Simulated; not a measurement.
# TlBiSe2 (R-3m): further runs

One crystal, TlBiSe2, is run at these levels: PBE; tasks: single point.

All numbers are computed with an electronic-structure code; they aren't measurements. Logs are shortened: lines on timing, memory, paths and dates and some standing lists are left out, and cuts for length are marked.

### Step 1. The crystal as given

The structure is trigonal, space group R-3m (No. 166). Conventional cell: a = 4.282 Å, b = 4.282 Å, c = 22.755 Å, α = 90.00°, β = 90.00°, γ = 120.00°. Bi (site symmetry -3m) has 6 Se at 2.97 Å as nearest neighbours. Tl (site symmetry -3m) is surrounded by 6 Se at 3.28 Å. Se (site symmetry 3m) has 3 Bi at 2.97 Å and 3 Tl at 3.28 Å as nearest neighbours.

The cell comes from a database or a generator and needn't be the stable form of this composition.

### Step 2. Single point, PBE, 28.31 Å³/atom (volume scaled by 0.94)

input.yaml

```yaml
crystal:
  lattice:
    - [2.0974547081, 1.2109660403, 7.4301417188]
    - [-2.0974547081, 1.2109660403, 7.4301417188]
    - [0.0, -2.4219320806, 7.4301417188]
  atoms:
    - { symbol: Bi, position: [0.0, 0.0, 0.0] }
    - { symbol: Tl, position: [0.5, 0.5, 0.5] }
    - { symbol: Se, position: [0.26119637, 0.26119637, 0.26119637] }
    - { symbol: Se, position: [0.73880363, 0.73880363, 0.73880363] }
kpoints:
  mp_grid: { grid: [7, 7, 7] }
scf:
  occupations: { method: fermi_dirac, width: 0.05 }
hamiltonian:
  xc: pbe
  pseudopotentials: { kind: all_electron, lapw: { basis_error: 0.001 } }
output:
  forces: true
  stress: true
  eigenvalues: true
```

Potentials or basis: all-electron LAPW, scalar-relativistic.

On the command line:

```sh
$ dft run input.yaml --threads 2 --pin off --max-ram 6144MiB --backend cpu --events-out ev --progress --plain --runs-dir out
```

The log of the run:

```text
Warning: RAYON_NUM_THREADS=2 ignored (pool sized by the plan → 2); use --threads N
LAPW: plane waves up to 7.501 Å⁻¹, error target 1.0e-3 eV per atom; small_component_spin mean_spin; Se in spheres of 1.376 Å, 24 of its electrons in bands, Dirac shells []; Tl in spheres of 1.538 Å, 35 of its electrons in bands, Dirac shells []; Bi in spheres of 1.531 Å, 37 of its electrons in bands, Dirac shells [] (how accurate: hamiltonian.pseudopotentials.lapw.basis_error, Limitations)
Engine: dft, x86_64-unknown-linux-gnu
Pseudopotentials: kind: all_electron
Pseudopotential: Bi, LAPW, valence charge 37, lapw/all_electron/scalar/gaussian/Bi, Koelling and Harmon's equation, gaussian nucleus
Pseudopotential: Tl, LAPW, valence charge 35, lapw/all_electron/scalar/gaussian/Tl, Koelling and Harmon's equation, gaussian nucleus
Pseudopotential: Se, LAPW, valence charge 24, lapw/all_electron/scalar/gaussian/Se, Koelling and Harmon's equation, gaussian nucleus
Functional definition: PBE
  parameter kappa = 0.804
  parameter beta = 0.06672455060314922
  exchange = pbe_x(kappa = kappa, mu = beta*pi^2/3)
  correlation = pbe_c(beta = beta)
Crystal: 4 atoms, lattice volume = 113.233 Å³
Basis set: ecut = 214.35550303721132 eV, 791 PW (Γ), FFT grids on a1−a3, a2−a3, a3, exchange–correlation at level 2
Bands: 72, of which v1, the nominal top of the filled ones, is band 60 counted from 1 (59 counted from 0)
Symmetry: 12 space group operations
Space group: R-3m (ITA 166), of the structure as read, at distance tolerance 4.8e-5 Å
k-points: 44 of 343
Non-local potential: Bi, projectors of the file, none
Non-local potential: Tl, projectors of the file, none
Non-local potential: Se, projectors of the file, none
Initial density: superposition of atomic densities (chi_scale 0.1, normalization cell, long waves kept (reshape's long-wave potential 0.72 eV rms))
Initial wavefunctions: plane waves of lowest kinetic energy (no species holds an atomic orbital)
Functional: x = pbe(κ = 0.804, μ = 0.2195149727645171), c = pbe(β = 0.06672455060314922)
iter 1 solved again at ethr=1.51e-3 eV; its pass at ethr=1.00e-1 eV (dr2=1.81e0 eV) is discarded
SCF iter   1: F=—  HF=-1268735.772894 eV  |F-HF|=—  |Δ(HF+E_count)|=         —  Δρ=2.57e-2  dr2=1.81e0  ethr=1.51e-3  ⟨swp⟩=2.1  Hψ=19433  notcnv=0
preconditioner: auto → Resta (q_TF=auto, 2.755 Å⁻¹)  ε∞=2.7  [insulator: Δε(μ)=0.411 eV  Ē_g=17.091 eV  σ=0.050 eV  W_gap=0.97  n_scr=36 (ndim 8)  ℏωp=22.1 eV  f_vac=0.140  D(μ)=0.00/eV (n_scr^D=0)  ε∞_Penn≈2.7]
iter 2 solved again at ethr=1.46e-4 eV; its pass at ethr=1.51e-3 eV (dr2=1.75e-1 eV) is discarded
SCF iter   2: F=—  HF=-1268735.214963 eV  |F-HF|=—  |Δ(HF+E_count)|=   5.58e-1  Δρ=8.62e-3  dr2=1.75e-1  ethr=1.46e-4  ⟨swp⟩=2.0  Hψ=16319  notcnv=0
preconditioner: auto → none  [metal: Δε(μ)=0.068 eV  Ē_g=17.305 eV  σ=0.050 eV  W_gap=0.33  n_scr=36 (ndim 8)  ℏωp=22.1 eV  f_vac=0.156  D(μ)=0.05/eV (n_scr^D=0)]
SCF iter   3: F=—  HF=-1268735.207686 eV  |F-HF|=—  |Δ(HF+E_count)|=   7.28e-3  Δρ=3.38e-3  dr2=4.03e-2  ethr=1.46e-4  ⟨swp⟩=2.0  Hψ=9665  notcnv=0
SCF iter   4: F=—  HF=-1268735.221296 eV  |F-HF|=—  |Δ(HF+E_count)|=   1.36e-2  Δρ=2.59e-3  dr2=6.12e-2  ethr=3.36e-5  ⟨swp⟩=3.0  Hψ=10019  notcnv=0
SCF iter   5: F=—  HF=-1268735.209153 eV  |F-HF|=—  |Δ(HF+E_count)|=   1.21e-2  Δρ=4.21e-4  dr2=4.30e-4  ethr=3.36e-5  ⟨swp⟩=2.1  Hψ=9436  notcnv=0
SCF iter   6: F=—  HF=-1268735.209272 eV  |F-HF|=—  |Δ(HF+E_count)|=   1.19e-4  Δρ=1.14e-4  dr2=1.85e-5  ethr=3.58e-7  ⟨swp⟩=3.0  Hψ=9393  notcnv=0
SCF iter   7: F=—  HF=-1268735.209292 eV  |F-HF|=—  |Δ(HF+E_count)|=   2.00e-5  Δρ=1.71e-5  dr2=4.10e-7  ethr=1.54e-8  ⟨swp⟩=3.0  Hψ=9539  notcnv=0
iter 8 did not close the SCF: its close was put off for a basis of augmented plane waves that was refined there (scf_convergence_deferred on its scf_iter line)
SCF iter   8: F=-1268735.209292 eV  HF=-1268735.209292 eV  |F-HF|=5.45e-8  |Δ(HF+E_count)|=   3.17e-8  Δρ=6.99e-6  dr2=5.63e-8  ethr=3.41e-10  ⟨swp⟩=3.0  Hψ=9743  notcnv=0
SCF iter   9: F=—  HF=-1268735.209424 eV  |F-HF|=—  |Δ(HF+E_count)|=         —  Δρ=1.61e-5  dr2=6.42e-7  ethr=4.69e-11  ⟨swp⟩=3.0  Hψ=9650  notcnv=0
the basis was enlarged: its passes take 56.6 KiB over the memory plan, 2 of 2 planned eigensolver slots
SCF iter  10: F=—  HF=-1268735.209409 eV  |F-HF|=—  |Δ(HF+E_count)|=   1.42e-5  Δρ=1.52e-5  dr2=3.42e-7  ethr=4.69e-11  ⟨swp⟩=3.0  Hψ=10147  notcnv=0
SCF iter  11: F=-1268735.209409 eV  HF=-1268735.209409 eV  |F-HF|=2.03e-8  |Δ(HF+E_count)|=   2.53e-7  Δρ=1.82e-6  dr2=7.33e-9  ethr=4.69e-11  ⟨swp⟩=3.0  Hψ=9645  notcnv=0
SCF 1 converged in 11 iterations: F = -1268735.209409 eV  dr2 = 7.33e-9
SCF converged after 11 iterations
Free energy (F): -1268735.209409 eV
Harris-Foulkes:  -1268735.209409 eV  (|F-HF|=2.03e-8)
Internal energy: -1268735.208985 eV  (E = F + TS)
E sigma→0 (E₀):  -1268735.209197 eV
Entropy (-TS):   -0.000425 eV (-0.106 meV/atom)
Fermi energy:    11.996764 eV
--- Per-component energies (eV) ---
  E_band       = -7721.906282
  E_kinetic    = 1445975.916535
  E_xc         = -25955.237266
  E_electrostatic = -2688755.888254  (all electrons and nuclei)
  E_smearing   = -0.000425  (= −TS)
  E_closure    = 0.000000  (closes the sum)
  E_atoms      = -1268720.452776  (free atoms, spherical and without spin; not in F)
  Σ components = -1268735.209409   (vs F -1268735.209409, Δ=0.00e0)
  Basis errors (estimates in eV, not in F): energy 4.0e-4 per atom: plane waves 3.7e-4 (2.0e-4 summed), levels above the bands 1.4e-81, relativity 5.0e-8, radial functions 3.0e-5, core shells 1.8e-7; eigenvalues (radial functions only) 3.9e-5; not estimated: angular momenta, meshes, grids; target (lapw.basis_error) 1.0e-3; muffin-tin radii Se 1.376 Å, Tl 1.538 Å, Bi 1.531 Å
--- Forces (eV/Å), atoms counted from 1 ---
  atom   1  Bi    -0.00000000     0.00000000     0.00000000
  atom   2  Tl    -0.00000000     0.00000000    -0.00000000
  atom   3  Se     0.00000000    -0.00000000    -0.40947361
  atom   4  Se     0.00000000     0.00000000     0.40947361
  max |Σ_I F_I| component: 5.55e-17 eV/Å
--- Stress (GPa, compression-positive) ---
        4.533450       0.000000       0.000000
        0.000000       4.533450       0.000000
        0.000000       0.000000       4.394128
  P = ⅓ Tr σ = 4.4870 GPa (44.870 kbar)
--- Band table (eV; the first three rows and the last of 44) ---
  k-point 0: bands = ["-195.7724", "-195.7724", "-141.6245", "-136.7411", "-136.7384", "-136.7378", "-136.7378", "-136.7356", "-136.7356", "-136.7356", "-135.2397", "-135.2397", "-135.2397", "-135.2397", "-135.2385", "-135.2385", "-114.2248", "-97.5337", "-97.5333", "-97.5280", "-97.5280", "-97.5264", "-97.5264", "-97.5262", "-79.8925", "-79.8901", "-79.8901", "-59.4742", "-59.4742", "-59.4498", "-35.4554", "-35.4554", "-35.4554", "-35.4554", "-35.4532", "-35.4532", "-35.4530", "-35.4530", "-35.4523", "-35.4523", "-11.2945", "-11.2945", "-11.2880", "-11.2765", "-11.2765", "-2.5180", "-0.8641", "0.9419", "0.9419", "0.9768", "1.0182", "1.0182", "2.4616", "6.3018", "9.6717", "9.7268", "9.7268", "10.4022", "10.4022", "11.9670", "12.0229", "13.5130", "13.5130", "17.1030", "17.6464", "17.6464", "18.2835", "18.6435", "18.6435", "19.7838", "20.4286", "21.0211"]
  k-point 1: bands = ["-195.7724", "-195.7724", "-141.6245", "-136.7411", "-136.7384", "-136.7378", "-136.7378", "-136.7356", "-136.7356", "-136.7356", "-135.2397", "-135.2397", "-135.2397", "-135.2397", "-135.2385", "-135.2385", "-114.2248", "-97.5337", "-97.5333", "-97.5280", "-97.5280", "-97.5264", "-97.5264", "-97.5262", "-79.8925", "-79.8901", "-79.8901", "-59.4742", "-59.4742", "-59.4498", "-35.4554", "-35.4554", "-35.4554", "-35.4554", "-35.4532", "-35.4532", "-35.4530", "-35.4530", "-35.4523", "-35.4523", "-11.2980", "-11.2911", "-11.2853", "-11.2783", "-11.2760", "-2.3414", "-0.8114", "0.9451", "0.9599", "0.9903", "1.0153", "1.0276", "2.3845", "6.0397", "8.9106", "9.3701", "9.6565", "10.3533", "10.3860", "11.1567", "13.0716", "13.9473", "14.4691", "16.0489", "16.7638", "17.1544", "17.7369", "18.8251", "19.4057", "20.0479", "20.9083", "21.2742"]
  k-point 2: bands = ["-195.7724", "-195.7724", "-141.6245", "-136.7411", "-136.7384", "-136.7378", "-136.7378", "-136.7356", "-136.7356", "-136.7356", "-135.2397", "-135.2397", "-135.2397", "-135.2397", "-135.2385", "-135.2385", "-114.2248", "-97.5337", "-97.5333", "-97.5280", "-97.5280", "-97.5264", "-97.5264", "-97.5262", "-79.8925", "-79.8901", "-79.8901", "-59.4743", "-59.4742", "-59.4498", "-35.4554", "-35.4554", "-35.4554", "-35.4554", "-35.4532", "-35.4531", "-35.4531", "-35.4530", "-35.4523", "-35.4523", "-11.3071", "-11.2864", "-11.2842", "-11.2763", "-11.2717", "-1.8460", "-0.6978", "0.9355", "0.9897", "1.0166", "1.0201", "1.0431", "2.0040", "5.9515", "7.4437", "8.8084", "9.4343", "10.1565", "10.2384", "10.9203", "13.6043", "14.1222", "14.6938", "16.0862", "16.6855", "16.8508", "17.2552", "19.1592", "19.7679", "20.5329", "21.3828", "21.5542"]
  k-point 43: bands = ["-195.7724", "-195.7724", "-141.6245", "-136.7411", "-136.7384", "-136.7378", "-136.7378", "-136.7356", "-136.7356", "-136.7356", "-135.2397", "-135.2397", "-135.2397", "-135.2397", "-135.2385", "-135.2385", "-114.2248", "-97.5337", "-97.5333", "-97.5280", "-97.5280", "-97.5264", "-97.5264", "-97.5262", "-79.8925", "-79.8901", "-79.8901", "-59.4742", "-59.4742", "-59.4498", "-35.4554", "-35.4554", "-35.4554", "-35.4554", "-35.4532", "-35.4531", "-35.4530", "-35.4530", "-35.4523", "-35.4523", "-11.2980", "-11.2911", "-11.2853", "-11.2783", "-11.2760", "-2.2839", "-0.9489", "0.9238", "0.9599", "0.9895", "1.0042", "1.0154", "2.6710", "5.8554", "8.6494", "9.2911", "9.4391", "10.4847", "10.9852", "11.5558", "13.0453", "13.5788", "13.9256", "16.0858", "16.5367", "16.9806", "17.8122", "19.1557", "19.2133", "20.5086", "21.2094", "21.5045"]
```

Run time: 70 s. Hardware: 2 threads of Intel Xeon at 2.50GHz (Skylake/Cascade Lake), shared host; peak memory 0.72 GiB.

What came out:

| Item | Value |
| --- | --- |
| Free energy | -1268735.2094 eV |
| Pressure | 4.5 GPa |
| Largest force | 0.409 eV/Å |
| Band gap on the k mesh | 0.06 eV, direct |

Caveat: spin-orbit coupling is left out, which as a rule narrows the gap of such compounds by several tenths of an eV; an odd mesh through Γ misses points on the zone boundary, where band edges often lie.

### Step 3. Single point, PBE, 28.91 Å³/atom (volume scaled by 0.96)

input.yaml, as its differences from that of step 2:

```diff
@@ -2,5 +2,5 @@
   lattice:
-    - [2.0974547081, 1.2109660403, 7.4301417188]
-    - [-2.0974547081, 1.2109660403, 7.4301417188]
-    - [0.0, -2.4219320806, 7.4301417188]
+    - [2.1122260025, 1.2194942512, 7.4824683845]
+    - [-2.1122260025, 1.2194942512, 7.4824683845]
+    - [0.0, -2.4389885023, 7.4824683845]
   atoms:
```

Potentials or basis: all-electron LAPW, scalar-relativistic.

On the command line:

```sh
$ dft run input.yaml --threads 2 --pin off --max-ram 6144MiB --backend cpu --events-out ev --progress --plain --runs-dir out
```

Wall time 74 s (2 threads of Intel Xeon at 2.50GHz (Skylake/Cascade Lake), shared host); peak memory 0.72 GiB.

It converged, with:

| Item | Value |
| --- | --- |
| Free energy | -1268735.2671 eV |
| Pressure | 3.2 GPa |
| Largest force | 0.298 eV/Å |
| Band gap on the k mesh | 0.11 eV, direct |

Caveat: spin-orbit coupling is left out, which as a rule narrows the gap of such compounds by several tenths of an eV; an odd mesh through Γ misses points on the zone boundary, where band edges often lie.

### Step 4. Single point, PBE, 29.51 Å³/atom (volume scaled by 0.98)

input.yaml, as its differences from that of step 3:

```diff
@@ -2,5 +2,5 @@
   lattice:
-    - [2.1122260025, 1.2194942512, 7.4824683845]
-    - [-2.1122260025, 1.2194942512, 7.4824683845]
-    - [0.0, -2.4389885023, 7.4824683845]
+    - [2.1267935388, 1.2279048221, 7.5340732455]
+    - [-2.1267935388, 1.2279048221, 7.5340732455]
+    - [0.0, -2.4558096442, 7.5340732455]
   atoms:
```

On the command line:

```sh
$ dft run input.yaml --threads 2 --pin off --max-ram 6144MiB --backend cpu --events-out ev --progress --plain --runs-dir out
```

Run time: 70 s. Hardware: 2 threads of Intel Xeon at 2.50GHz (Skylake/Cascade Lake), shared host; peak memory 0.7 GiB.

Results (log left out):

* Free energy: -1268735.3066 eV
* Pressure: 2.1 GPa
* Largest force: 0.195 eV/Å
* Band gap on the k mesh: 0.15 eV, direct

Caveat: spin-orbit coupling is left out, which as a rule narrows the gap of such compounds by several tenths of an eV; an odd mesh through Γ misses points on the zone boundary, where band edges often lie.

### Step 5. Single point, PBE, 30.12 Å³/atom

input.yaml, as its differences from that of step 4:

```diff
@@ -2,5 +2,5 @@
   lattice:
-    - [2.1267935388, 1.2279048221, 7.5340732455]
-    - [-2.1267935388, 1.2279048221, 7.5340732455]
-    - [0.0, -2.4558096442, 7.5340732455]
+    - [2.1411642013, 1.236201728, 7.58498069]
+    - [-2.1411642013, 1.236201728, 7.58498069]
+    - [0.0, -2.472403456, 7.58498069]
   atoms:
```

On the command line:

```sh
$ dft run input.yaml --threads 2 --pin off --max-ram 6144MiB --backend cpu --events-out ev --progress --plain --runs-dir out
```

Wall time 71 s (2 threads of Intel Xeon at 2.50GHz (Skylake/Cascade Lake), shared host); peak memory 0.69 GiB.

It converged, with:

- Free energy: -1268735.3297 eV
- Pressure: 1.0 GPa
- Largest force: 0.100 eV/Å
- Band gap on the k mesh: 0.20 eV, direct

Caveat: spin-orbit coupling is left out, which as a rule narrows the gap of such compounds by several tenths of an eV; an odd mesh through Γ misses points on the zone boundary, where band edges often lie.

### Step 6. Single point, PBE, 30.72 Å³/atom (volume scaled by 1.02)

input.yaml, as its differences from that of step 5:

```diff
@@ -2,5 +2,5 @@
   lattice:
-    - [2.1411642013, 1.236201728, 7.58498069]
-    - [-2.1411642013, 1.236201728, 7.58498069]
-    - [0.0, -2.472403456, 7.58498069]
+    - [2.1553445099, 1.244388733, 7.6352138141]
+    - [-2.1553445099, 1.244388733, 7.6352138141]
+    - [0.0, -2.488777466, 7.6352138141]
   atoms:
```

Potentials or basis: all-electron LAPW, scalar-relativistic.

On the command line:

```sh
$ dft run input.yaml --threads 2 --pin off --max-ram 6144MiB --backend cpu --events-out ev --progress --plain --runs-dir out
```

Wall time 71 s (2 threads of Intel Xeon at 2.50GHz (Skylake/Cascade Lake), shared host); peak memory 0.69 GiB.

It converged, with:

```
Free energy            : -1268735.3382 eV
Pressure               : 0.1 GPa
Largest force          : 0.011 eV/Å
Band gap on the k mesh : 0.24 eV, direct
```

Caveat: spin-orbit coupling is left out, which as a rule narrows the gap of such compounds by several tenths of an eV; an odd mesh through Γ misses points on the zone boundary, where band edges often lie.

### Step 7. Single point, PBE, 31.32 Å³/atom (volume scaled by 1.04)

input.yaml, as its differences from that of step 6:

```diff
@@ -2,5 +2,5 @@
   lattice:
-    - [2.1553445099, 1.244388733, 7.6352138141]
-    - [-2.1553445099, 1.244388733, 7.6352138141]
-    - [0.0, -2.488777466, 7.6352138141]
+    - [2.1693406457, 1.2524694057, 7.6847945139]
+    - [-2.1693406457, 1.2524694057, 7.6847945139]
+    - [0.0, -2.5049388115, 7.6847945139]
   atoms:
```

On the command line:

```sh
$ dft run input.yaml --threads 2 --pin off --max-ram 6144MiB --backend cpu --events-out ev --progress --plain --runs-dir out
```

It took 68 s on 2 threads of Intel Xeon at 2.50GHz (Skylake/Cascade Lake), shared host; peak memory 0.69 GiB.

The run converged. Its results:

| Property | Result |
| --- | --- |
| Free energy | -1268735.3335 eV |
| Pressure | -0.7 GPa |
| Largest force | 0.071 eV/Å |
| Band gap on the k mesh | 0.28 eV, direct |

Caveat: spin-orbit coupling is left out, which as a rule narrows the gap of such compounds by several tenths of an eV; an odd mesh through Γ misses points on the zone boundary, where band edges often lie.

### Step 8. Single point, PBE, 31.92 Å³/atom (volume scaled by 1.06)

input.yaml, as its differences from that of step 7:

```diff
@@ -2,5 +2,5 @@
   lattice:
-    - [2.1693406457, 1.2524694057, 7.6847945139]
-    - [-2.1693406457, 1.2524694057, 7.6847945139]
-    - [0.0, -2.5049388115, 7.6847945139]
+    - [2.1831584746, 1.260447133, 7.7337435693]
+    - [-2.1831584746, 1.260447133, 7.7337435693]
+    - [0.0, -2.5208942659, 7.7337435693]
   atoms:
```

On the command line:

```sh
$ dft run input.yaml --threads 2 --pin off --max-ram 6144MiB --backend cpu --events-out ev --progress --plain --runs-dir out
```

Run time: 66 s. Hardware: 2 threads of Intel Xeon at 2.50GHz (Skylake/Cascade Lake), shared host; peak memory 0.69 GiB.

The run converged. Its results:

* Free energy: -1268735.3171 eV
* Pressure: -1.5 GPa
* Largest force: 0.148 eV/Å
* Band gap on the k mesh: 0.32 eV, direct

Caveat: spin-orbit coupling is left out, which as a rule narrows the gap of such compounds by several tenths of an eV; an odd mesh through Γ misses points on the zone boundary, where band edges often lie.
